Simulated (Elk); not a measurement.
# Deep levels in BaSi2

```yaml
crystal:
  lattice:
    - [4.06203, 0.00000, 0.00000]
    - [-2.03101, 3.51782, 0.00000]
    - [0.00000, 0.00000, 5.40911]
  atoms:
    - { symbol: Ba, position: [0.00000, 0.00000, 0.00000] }
    - { symbol: Si, position: [0.66667, 0.33333, 0.56424] }
    - { symbol: Si, position: [0.33333, 0.66667, 0.43576] }
```

Atoms are numbered in the order listed.

Conventional cell: a = 4.062 Å, b = 4.062 Å, c = 5.409 Å, α = 90.00°, β = 90.00°, γ = 120.00°. Around Ba (atom 1) lie 6 Si at 3.33 Å. Around Si (atom 2) lie 3 Si at 2.45 Å.

Structure from Materials Project entry mp-7655 (possibly hypothetical), not relaxed further.

These are results of DFT, PBE, all-electron APW+lo, Dirac cores, scalar-relativistic bands in Elk 11.2.3 with local patches, not measurements.

Numerical set-up: a Γ-centred 9×9×6 k mesh, Fermi–Dirac smearing of 0.0544 eV, R·Kmax = 8 on the mean sphere radius, lmax = 10, no spin polarisation; Elk's stock basis has no local orbital for empty d or f shells, so empty levels can lie too high; no run of a second program bears this one out, and levels, gaps and moments can depend on Elk's basis and start.

Levels are Kohn–Sham eigenvalues in eV below the Fermi level. Cores are solved by the Dirac equation on point nuclei, without Breit or QED terms; the bands are scalar-relativistic. These are initial-state values: measured binding energies are usually larger (except deep s levels of the heaviest atoms), while splittings and shifts carry over better.

Ba1 (sphere radius 2.70 bohr, 53.56 e inside): 1s 37224.6, 2s 5876.6, 2p1/2 5535.1, 2p3/2 5153.3, 3s 1235.86, 3p1/2 1092.56, 3p3/2 1018.77, 3d3/2 767.50, 3d5/2 751.76, 4s 237.70, 4p1/2 185.61, 4p3/2 170.23
Si2 (sphere radius 2.12 bohr, 11.99 e inside): 1s 1780.53, 2s 134.36, 2p1/2 90.83, 2p3/2 90.19

Q: What are the spin–orbit splittings of the core shells of Ba1?

A: 2p 381.8 eV, 3p 73.8 eV, 3d 15.7 eV, 4p 15.4 eV.

Time and hardware: the Elk run behind this (3 atoms in its input) took 2.2 min of wall time on one thread (processor not recorded).
